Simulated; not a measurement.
# SiC (Moissanite 3C) (F-43m): relaxation of cell and atoms with revPBE

Aim: the relaxation of cell and atoms of SiC (Moissanite 3C) with revPBE.

All numbers are computed with an electronic-structure code; they aren't measurements. Logs are shortened: lines on timing, memory, paths and dates and some standing lists are left out, and cuts for length are marked.

## (1) The structure

Symmetry: F-43m, No. 216, cubic system. The conventional cell has a = 4.358 Å, b = 4.358 Å, c = 4.358 Å, α = 90.00°, β = 90.00°, γ = 90.00°. Around Si (site symmetry -43m) lie 4 C at 1.89 Å. C (site symmetry -43m) is surrounded by 4 Si at 1.89 Å.

## (2) Relaxation of cell and atoms, revPBE

input.yaml

```yaml
crystal:
  lattice:
    - [0.0, 2.179, 2.179]
    - [2.179, 0.0, 2.179]
    - [2.179, 2.179, 0.0]
  atoms:
    - { symbol: Si, position: [0.0, 0.0, 0.0] }
    - { symbol: C, position: [0.75, 0.75, 0.75] }
kpoints:
  mp_grid: { grid: [10, 10, 10] }
scf:
  occupations: { method: fermi_dirac, width: 0.05 }
hamiltonian:
  xc: revpbe
  pseudopotentials: { kind: all_electron, lapw: { basis_error: 0.001 } }
output:
  forces: true
  stress: true
relax:
  f_tol: 0.01
  max_steps: 60
  cell: {}
```

Potentials or basis: all-electron LAPW, scalar-relativistic.

Launch:

```sh
> dft run input.yaml --threads 1 --pin off --max-ram 3072MiB --backend cpu --events-out ev --progress --plain --runs-dir out
```

The program printed:

```text
Warning: RAYON_NUM_THREADS=1 ignored (pool sized by the plan → 1); use --threads N
The last accepted step is kept in <dir> (removed where the run ends without a failure and the disk answers)
LAPW: plane waves up to 9.885 Å⁻¹, error target 1.0e-3 eV per atom; small_component_spin mean_spin; C in spheres of 0.854 Å, 6 of its electrons in bands, Dirac shells []; Si in spheres of 0.977 Å, 12 of its electrons in bands, Dirac shells [] (how accurate: hamiltonian.pseudopotentials.lapw.basis_error, Limitations)
Engine: dft, x86_64-unknown-linux-gnu
Pseudopotentials: kind: all_electron
Pseudopotential: Si, LAPW, valence charge 12, lapw/all_electron/scalar/gaussian/Si, Koelling and Harmon's equation, gaussian nucleus
Pseudopotential: C, LAPW, valence charge 6, lapw/all_electron/scalar/gaussian/C, Koelling and Harmon's equation, gaussian nucleus
Functional definition: revPBE
  parameter kappa = 1.245
  parameter beta = 0.06672455060314922
  exchange = pbe_x(kappa = kappa, mu = beta*pi^2/3)
  correlation = pbe_c(beta = beta)
Crystal: 2 atoms, lattice volume = 20.692 Å³
Basis set: ecut = 372.29304612408725 eV, 331 PW (Γ), exchange–correlation at level 2
Bands: 13, of which v1, the nominal top of the filled ones, is band 9 counted from 1 (8 counted from 0)
Symmetry: 24 space group operations
Space group: F-43m (ITA 216), of the structure as read, at distance tolerance 2.7e-5 Å
k-points: 47 of 1000 (time reversal used)
Non-local potential: Si, projectors of the file, none
Non-local potential: C, projectors of the file, none
Initial density: superposition of atomic densities (chi_scale 0.1, normalization cell, long waves kept (reshape's long-wave potential 0.00 eV rms))
Initial wavefunctions: plane waves of lowest kinetic energy (no species holds an atomic orbital)
Functional: x = revpbe(κ = 1.245, μ = 0.2195149727645171), c = pbe(β = 0.06672455060314922)
iter 1 solved again at ethr=2.73e-2 eV; its pass at ethr=1.00e-1 eV (dr2=4.92e0 eV) is discarded
SCF iter   1: F=—  HF=-8934.423923 eV  |F-HF|=—  |Δ(HF+E_count)|=         —  Δρ=1.41e-1  dr2=4.92e0  ethr=2.73e-2  ⟨swp⟩=2.0  Hψ=4246  notcnv=0
preconditioner: auto → none  [insulator: Δε(μ)=3.433 eV  Ē_g=14.835 eV  σ=0.050 eV  W_gap=1.00  n_scr=8 (ndim 8)  ℏωp=23.1 eV  f_vac=0.000  D(μ)=0.00/eV (n_scr^D=0)  ε∞_Penn≈3.4]
iter 2 solved again at ethr=1.03e-3 eV; its pass at ethr=2.73e-2 eV (dr2=1.86e-1 eV) is discarded
SCF iter   2: F=—  HF=-8932.728446 eV  |F-HF|=—  |Δ(HF+E_count)|=    1.70e0  Δρ=3.80e-2  dr2=1.86e-1  ethr=1.03e-3  ⟨swp⟩=2.0  Hψ=3245  notcnv=0
SCF iter   3: F=—  HF=-8932.646183 eV  |F-HF|=—  |Δ(HF+E_count)|=         —  Δρ=1.70e-2  dr2=3.55e-2  ethr=1.03e-3  ⟨swp⟩=3.0  Hψ=1843  notcnv=0
the basis was enlarged: its passes take 223.4 KiB over the memory plan, 1 of 1 planned eigensolver slots
SCF iter   4: F=—  HF=-8932.646871 eV  |F-HF|=—  |Δ(HF+E_count)|=   6.89e-4  Δρ=1.14e-3  dr2=2.20e-4  ethr=1.97e-4  ⟨swp⟩=2.0  Hψ=1645  notcnv=0
SCF iter   5: F=—  HF=-8932.646944 eV  |F-HF|=—  |Δ(HF+E_count)|=   7.33e-5  Δρ=2.14e-4  dr2=4.46e-6  ethr=1.22e-6  ⟨swp⟩=3.0  Hψ=1622  notcnv=0
SCF iter   6: F=—  HF=-8932.646955 eV  |F-HF|=—  |Δ(HF+E_count)|=   1.07e-5  Δρ=4.92e-5  dr2=3.44e-7  ethr=2.48e-8  ⟨swp⟩=3.0  Hψ=1645  notcnv=0
SCF iter   7: F=-8932.646955 eV  HF=-8932.646955 eV  |F-HF|=1.90e-9  |Δ(HF+E_count)|=   7.44e-9  Δρ=2.97e-6  dr2=8.29e-10  ethr=1.91e-9  ⟨swp⟩=3.0  Hψ=1637  notcnv=0
SCF 1 converged in 7 iterations: F = -8932.646955 eV  dr2 = 8.29e-10
relax step   1: F+E_penalty+E_count = -8932.64695510 eV  Δ(F+E_penalty+E_count) = +0.000e0 eV  max|allowed force component| = 1.388e-16 eV/Å  Δτ_max = 0.0000 Å  P = +5.724 GPa  Ω = 20.692 Å³  (7 SCF iters, accepted)
Crystal: 2 atoms, lattice volume = 20.976 Å³
Basis set: ecut = 368.9269016288277 eV, 331 PW (Γ), exchange–correlation at level 2
Initial density: handed on by an earlier stage of this run
Initial wavefunctions: those handed on with the density
iter 1 solved again at ethr=1.82e-6 eV; its pass at ethr=1.00e-1 eV (dr2=3.28e-4 eV) is discarded
SCF iter   1: F=—  HF=-8932.654509 eV  |F-HF|=—  |Δ(HF+E_count)|=         —  Δρ=1.20e-3  dr2=3.52e-4  ethr=1.82e-6  ⟨swp⟩=3.1  Hψ=2995  notcnv=0
preconditioner: auto → none  [insulator: Δε(μ)=1.361 eV  Ē_g=13.960 eV  σ=0.050 eV  W_gap=1.00  n_scr=8 (ndim 8)  ℏωp=22.9 eV  f_vac=0.000  D(μ)=0.00/eV (n_scr^D=0)  ε∞_Penn≈3.7]
iter 2 solved again at ethr=1.05e-7 eV; its pass at ethr=1.82e-6 eV (dr2=1.89e-5 eV) is discarded
SCF iter   2: F=—  HF=-8932.654375 eV  |F-HF|=—  |Δ(HF+E_count)|=   1.34e-4  Δρ=2.88e-4  dr2=1.90e-5  ethr=1.05e-7  ⟨swp⟩=2.0  Hψ=2828  notcnv=0
SCF iter   3: F=—  HF=-8932.654371 eV  |F-HF|=—  |Δ(HF+E_count)|=   3.83e-6  Δρ=1.17e-4  dr2=2.82e-6  ethr=1.05e-7  ⟨swp⟩=2.6  Hψ=1499  notcnv=0
SCF iter   4: F=—  HF=-8932.654372 eV  |F-HF|=—  |Δ(HF+E_count)|=   1.23e-6  Δρ=2.79e-5  dr2=1.17e-7  ethr=1.56e-8  ⟨swp⟩=3.0  Hψ=1618  notcnv=0
SCF iter   5: F=-8932.654372 eV  HF=-8932.654372 eV  |F-HF|=3.99e-9  |Δ(HF+E_count)|=   1.31e-7  Δρ=4.13e-6  dr2=1.78e-9  ethr=6.50e-10  ⟨swp⟩=3.0  Hψ=1645  notcnv=0
SCF 2 converged in 5 iterations: F = -8932.654372 eV  dr2 = 1.78e-9
relax step   2: F+E_penalty+E_count = -8932.65437244 eV  Δ(F+E_penalty+E_count) = -7.417e-3 eV  max|allowed force component| = 4.395e-17 eV/Å  Δτ_max = 0.0000 Å  P = +2.684 GPa  Ω = 20.976 Å³  (5 SCF iters, accepted)
Crystal: 2 atoms, lattice volume = 21.233 Å³
Basis set: ecut = 365.94207643545246 eV, 331 PW (Γ), exchange–correlation at level 2
iter 1 solved again at ethr=1.36e-6 eV; its pass at ethr=1.00e-1 eV (dr2=2.45e-4 eV) is discarded
SCF iter   1: F=—  HF=-8932.656693 eV  |F-HF|=—  |Δ(HF+E_count)|=         —  Δρ=1.05e-3  dr2=2.79e-4  ethr=1.36e-6  ⟨swp⟩=3.1  Hψ=3001  notcnv=0
preconditioner: auto → none  [insulator: Δε(μ)=1.374 eV  Ē_g=13.851 eV  σ=0.050 eV  W_gap=1.00  n_scr=8 (ndim 8)  ℏωp=22.8 eV  f_vac=0.000  D(μ)=0.00/eV (n_scr^D=0)  ε∞_Penn≈3.7]
iter 2 solved again at ethr=8.84e-8 eV; its pass at ethr=1.36e-6 eV (dr2=1.59e-5 eV) is discarded
SCF iter   2: F=—  HF=-8932.656587 eV  |F-HF|=—  |Δ(HF+E_count)|=   1.05e-4  Δρ=2.61e-4  dr2=1.60e-5  ethr=8.84e-8  ⟨swp⟩=2.0  Hψ=2836  notcnv=0
SCF iter   3: F=—  HF=-8932.656584 eV  |F-HF|=—  |Δ(HF+E_count)|=   3.21e-6  Δρ=1.05e-4  dr2=2.34e-6  ethr=8.84e-8  ⟨swp⟩=2.6  Hψ=1501  notcnv=0
SCF iter   4: F=-8932.656585 eV  HF=-8932.656585 eV  |F-HF|=9.63e-8  |Δ(HF+E_count)|=   1.06e-6  Δρ=2.49e-5  dr2=9.56e-8  ethr=1.30e-8  ⟨swp⟩=3.0  Hψ=1624  notcnv=0
SCF 3 converged in 4 iterations: F = -8932.656585 eV  dr2 = 9.56e-8
relax step   3: F+E_penalty+E_count = -8932.65658506 eV  Δ(F+E_penalty+E_count) = -2.213e-3 eV  max|allowed force component| = 4.857e-17 eV/Å  Δτ_max = 0.0000 Å  P = +0.099 GPa  Ω = 21.233 Å³  (4 SCF iters, accepted)
Crystal: 2 atoms, lattice volume = 21.243 Å³
Basis set: ecut = 365.8271546984808 eV, 331 PW (Γ), exchange–correlation at level 2
iter 1 solved again at ethr=2.85e-9 eV; its pass at ethr=1.00e-1 eV (dr2=5.14e-7 eV) is discarded
SCF iter   1: F=—  HF=-8932.656588 eV  |F-HF|=—  |Δ(HF+E_count)|=         —  Δρ=5.33e-5  dr2=6.66e-7  ethr=2.85e-9  ⟨swp⟩=4.3  Hψ=3020  notcnv=0
preconditioner: auto → none  [insulator: Δε(μ)=1.388 eV  Ē_g=13.850 eV  σ=0.050 eV  W_gap=1.00  n_scr=8 (ndim 8)  ℏωp=22.8 eV  f_vac=0.000  D(μ)=0.00/eV (n_scr^D=0)  ε∞_Penn≈3.7]
SCF iter   2: F=-8932.656588 eV  HF=-8932.656588 eV  |F-HF|=4.20e-8  |Δ(HF+E_count)|=   4.72e-8  Δρ=2.11e-5  dr2=7.74e-8  ethr=2.85e-9  ⟨swp⟩=3.0  Hψ=1611  notcnv=0
SCF 4 converged in 2 iterations: F = -8932.656588 eV  dr2 = 7.74e-8
relax step   4: F+E_penalty+E_count = -8932.65658818 eV  Δ(F+E_penalty+E_count) = -3.124e-6 eV  max|allowed force component| = 3.932e-17 eV/Å  Δτ_max = 0.0000 Å  P = -0.000 GPa  Ω = 21.243 Å³  (2 SCF iters, accepted)
iter 1 solved again at ethr=4.30e-10 eV; its pass at ethr=1.00e-1 eV (dr2=7.74e-8 eV) is discarded
SCF iter   1: F=—  HF=-8932.656589 eV  |F-HF|=—  |Δ(HF+E_count)|=         —  Δρ=2.11e-5  dr2=7.75e-8  ethr=4.30e-10  ⟨swp⟩=3.0  Hψ=2884  notcnv=0
preconditioner: auto → none  [insulator: Δε(μ)=1.389 eV  Ē_g=13.851 eV  σ=0.050 eV  W_gap=1.00  n_scr=8 (ndim 8)  ℏωp=22.8 eV  f_vac=0.000  D(μ)=0.00/eV (n_scr^D=0)  ε∞_Penn≈3.7]
SCF iter   2: F=-8932.656589 eV  HF=-8932.656589 eV  |F-HF|=2.02e-8  |Δ(HF+E_count)|=   4.07e-8  Δρ=1.06e-5  dr2=1.75e-8  ethr=4.30e-10  ⟨swp⟩=2.1  Hψ=1464  notcnv=0
SCF 5 converged in 2 iterations: F = -8932.656589 eV  dr2 = 1.75e-8
relax step   5: F+E_penalty+E_count = -8932.65658888 eV  Δ(F+E_penalty+E_count) = -7.027e-7 eV  max|allowed force component| = 3.238e-17 eV/Å  Δτ_max = 0.0000 Å  P = +0.002 GPa  Ω = 21.243 Å³  stress off target by 1.82e-3 GPa  SCF on the basis re-selected at this cell (its energy is not comparable with the rows above)  (2 SCF iters)
basis re-selected at this cell: Δ(F+E_penalty+E_count) = -7.027e-7 eV, ΔP = +0.002 GPa vs the last step (what re-selecting the basis moved, after the strain that the cell walked since its last selection, with what the two solves' SCF thresholds leave and, on support functions, any second-order correction that the steps lacked; it is no measure of the basis error at this ecutwfc). This SCF's stress stands 1.82e-3 GPa from its target on what of the cell is left free (relax.cell.stress_tol is 5.00e-2 GPa) and its largest allowed force component is 3.24e-17 eV/Å (relax.f_tol is 1.00e-2 eV/Å): within both
SCF converged after 2 iterations
Free energy (F): -8932.656589 eV
Harris-Foulkes:  -8932.656589 eV  (|F-HF|=2.02e-8)
Internal energy: -8932.656589 eV  (E = F + TS)
E sigma→0 (E₀):  -8932.656589 eV
Entropy (-TS):   -0.000000 eV (-0.000 meV/atom)
Fermi energy:    11.187532 eV
--- Per-component energies (eV) ---
  E_band       = -1188.824741
  E_kinetic    = 8950.759023
  E_xc         = -720.322755
  E_electrostatic = -17163.092857  (all electrons and nuclei)
  E_smearing   = -0.000000  (= −TS)
  E_closure    = 0.000000  (closes the sum)
  E_atoms      = -8918.278139  (free atoms, spherical and without spin; not in F)
  Σ components = -8932.656589   (vs F -8932.656589, Δ=0.00e0)
  Basis errors (estimates in eV, not in F): energy 5.3e-4 per atom: plane waves 4.8e-4 (3.1e-4 summed), levels above the bands 7.8e-59, relativity 2.8e-8, radial functions 5.4e-5, core shells 2.9e-13; eigenvalues (radial functions only) 2.4e-6; not estimated: angular momenta, meshes, grids; target (lapw.basis_error) 1.0e-3; muffin-tin radii C 0.861 Å, Si 0.985 Å
--- Forces (eV/Å), atoms counted from 1 ---
  atom   1  Si    -0.00000000     0.00000000     0.00000000
  atom   2  C      0.00000000     0.00000000    -0.00000000
  max |Σ_I F_I| component: 4.39e-17 eV/Å
--- Stress (GPa, compression-positive) ---
        0.001820       0.000000       0.000000
        0.000000       0.001820       0.000000
        0.000000       0.000000       0.001820
  P = ⅓ Tr σ = 0.0018 GPa (0.018 kbar)
--- Relaxed structure (4 steps of the walk, 4 accepted, 1 SCFs on fresh bases) ---
  F+E_penalty+E_count = -8932.65658888 eV   max|allowed force component| = 3.238e-17 eV/Å   (the final SCF, on the basis selected at the relaxed cell)
  cell:  # Å, volume = 21.2430 Å³
    - [-8.407363854277724e-34, 2.1981722591552364, 2.1981722591552364]
    - [2.1981722591552364, 1.3757504488818088e-33, 2.1981722591552364]
    - [2.1981722591552364, 2.1981722591552364, 2.11457939365167e-33]
  atoms:
    - { symbol: Si, position: [2.386881109847746e-34, -1.981778819266065e-34, -1.9403479031838476e-34] }
    - { symbol: C, position: [0.7499999999999999, 0.7499999999999999, 0.7499999999999999] }
```

Run time: 16 s. Hardware: 1 thread of Intel Xeon Platinum 8375C at 2.90GHz (Ice Lake), shared host; peak memory 0.31 GiB.

Results:

- Free energy: -8932.6566 eV
- Relaxed volume: 10.62 Å³/atom
- Relaxed cell: a = 3.109 Å, b = 3.109 Å, c = 3.109 Å, α = 60.00°, β = 60.00°, γ = 60.00°
- Space group after relaxing (to 0.05 Å): F-43m (No. 216)
- Energy gained by relaxing: 4.8 meV/atom
- Ionic steps: 5
- Pressure after relaxing: 0.0 GPa
- Band gap on the k mesh: 1.39 eV

The path:
| step | energy change (eV) | largest force (eV/Å) | volume (Å³) |
| --- | --- | --- | --- |
| 1 | 0.0000 | 0.0000 | 20.69 |
| 2 | -0.0074 | 0.0000 | 20.98 |
| 3 | -0.0096 | 0.0000 | 21.23 |
| 4 | -0.0096 | 0.0000 | 21.24 |
| 5 | -0.0096 | 0.0000 | 21.24 |

Final structure:
```
CELL_PARAMETERS angstrom
0.00000 2.19817 2.19817
2.19817 0.00000 2.19817
2.19817 2.19817 0.00000
ATOMIC_POSITIONS crystal
Si 0.00000 0.00000 0.00000
C 0.75000 0.75000 0.75000
```

A k mesh can miss the band edges. revPBE gives volumes clearly too large for solids.
